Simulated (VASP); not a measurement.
The system is PrCd.

```
Pr Cd
1.0
     3.82000    0.00000    0.00000
     0.00000    3.82000    0.00000
     0.00000    0.00000    3.82000
Pr Cd
1 1
Direct
  0.50000 0.50000 0.50000
  0.00000 0.00000 0.00000
```

Base run:

```yaml
Program: VASP 6.6.1
Functional: LDA
Potentials_or_basis: VASP PAW PBE potentials, release 64 (Pr, Cd)
Cutoff: 520 eV
k_mesh: 9 × 9 × 9
Occupations: fermi-dirac, width 0.05 eV
Spin: collinear spin, typed start
Starting_moments: "[2.0, 0.0] μB"
```

Its results: band gap on the k mesh none (metal or under the smearing width); pressure -3.3 GPa; net moment 2.68 μB per cell; site moments Pr +2.20; Cd +0.03 μB.

Problem. The run is repeated on the same cell with these changes: functional from LDA to PBEsol; further incar settings from ALGO = Normal; EDIFF = 1e-06; NBANDS = 24 to ALGO = Fast; EDIFF = 1e-06; NBANDS = 24. What comes out?

Solution. Band gap on the k mesh none (metal or under the smearing width); pressure -1.1 GPa; net moment 2.83 μB per cell; site moments Pr +2.23; Cd +0.04 μB.

Caveats: the magnetic or orbital state may not be the lowest; the PAW data sets were made with another functional, which shifts forces and pressure a little; spin-orbit coupling is left out, which moves the levels of the heavy elements; without U or exact exchange the f levels are misplaced, which can close gaps and shift moments and volumes.

Wall time of the runs with 2 atoms in the input: LDA single point, 1.7 min; PBEsol single point, 3.1 min. They ran on one MPI rank of Intel Xeon Platinum 8259CL (Skylake/Cascade Lake). Launch command: `mpirun -np 1 vasp_std > vasp.out`. Each time covers all that its run computed. The hosts were shared with other jobs, which can slow a run.
